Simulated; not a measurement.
VO2:

```
V O
1.0
     6.01500   -1.84650    0.00000
     6.01500    1.84650    0.00000
    -1.78036    0.00000    6.16820
V O
4 8
Direct
  0.09800 0.09800 0.70000
  0.90200 0.90200 0.30000
  0.19500 0.19500 0.27500
  0.80500 0.80500 0.72500
  0.26200 0.26200 0.62700
  0.73800 0.73800 0.37300
  0.06600 0.06600 0.40500
  0.93400 0.93400 0.59500
  0.13700 0.13700 0.00900
  0.86300 0.86300 0.99100
  0.35800 0.35800 0.27100
  0.64200 0.64200 0.72900
```

Base run:

| Property | Result |
| --- | --- |
| Program | unnamed code |
| Functional | PBE |
| Potentials or basis | built-in PAW |
| Cutoff | 420 eV (not typed: the program's choice for these potentials) |
| k mesh | 8 × 8 × 5 |
| Occupations | fermi-dirac, width 0.05 eV |
| Spin | collinear spin, ferromagnetic start |
| Starting moments | [2.0, 2.0, 2.0, 2.0, 0.0, 0.0, 0.0, 0.0, 0.0, 0.0, 0.0, 0.0] μB |

Its results: band gap on the k mesh none (metal or under the smearing width); pressure 4.1 GPa; net moment 4.00 μB per cell; site moments V +0.92, +0.62; O -0.02, -0.06, -0.07, -0.04 μB; largest force 3.123 eV/Å.

**Question.** The run is repeated on the same cell with these changes: functional from PBE to revPBE. What comes out?

**Answer.** Band gap on the k mesh none (metal or under the smearing width); pressure 7.5 GPa; net moment 4.00 μB per cell; site moments V +0.93, +0.62; O -0.03, -0.07, -0.08, -0.05 μB; largest force 3.186 eV/Å.

revPBE binds less tightly than PBE, so the same cell stands under more pressure.

Caveats: semilocal functionals often make such compounds metallic where correlation or magnetic order opens a gap, which also shifts bond lengths; forces of over 1 eV/Å show positions far from the minimum, so gaps and moduli don't describe the material at rest; the PAW data sets come from PBE, with cores solved anew for the run's functional, which leaves a small shift of forces and pressure (some runs).

Wall-clock times with 12 atoms in the input: PBE band structure, 2.8 min; revPBE band structure, 3 min. They ran on 2 threads of Arm Neoverse V1. Launch command: `dft run input.yaml --threads 2 --pin off --max-ram 5120MiB --backend cpu --events-out ev --progress --plain --runs-dir out`. Each time covers all that its run computed. The hosts were shared, and the program was a development build.
